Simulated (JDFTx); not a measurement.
Runs of JDFTx 1.7.0 (patched build) on AlP. It takes space group F-43m (No. 216, cubic). The conventional cell has a = 5.451 Å, b = 5.451 Å, c = 5.451 Å, α = 90.00°, β = 90.00°, γ = 90.00°. P (site symmetry -43m) is surrounded by 4 Al at 2.36 Å. Al (site symmetry -43m) has 4 P at 2.36 Å as nearest neighbours. 

```csv
level,share of exact exchange,gap on the mesh (eV),pressure (GPa)
PBE0 (exact-exchange share 0.3),0.3,(a),2.8
PBE0 (exact-exchange share 0.4),0.4,4.67,(b)
PBE0 (exact-exchange share 0.25),0.25,3.71,3.0
PBE0 (exact-exchange share 0.1),0.1,2.76,3.6
PBE0 (exact-exchange share 0.2),0.2,3.39,3.2
```

Alike in all rows: task single point; potentials or basis PseudoDojo-SR-PBE-0.5-standard with smoothed tails; no spin polarisation; cell as given; k mesh 3 × 3 × 3; cutoff (eV) 599; smearing fermi-dirac 0.05 eV; the mesh is coarse, so values aren't converged.

**Question.** Estimate the missing entries.

**Answer.** (a) 4.03; (b) 2.4.

Caveats: all runs use coarse meshes; the hybrid runs on potentials with a model core; the potentials were made for another functional, which shifts forces and pressure; an odd mesh through Γ misses points on the zone boundary, where band edges often lie; the empty levels aren't tightly converged (some runs).

Timing: 5 timed runs behind this (PBE0 single point; inputs of 2 atoms) needed 2.1 to 6.2 min of wall time each (median 5.8 min), on one thread of Arm Neoverse V2. Launch command: `jdftx -c 1 -i AlP.in -o AlP.out`. The hosts were shared, so the times are rough.
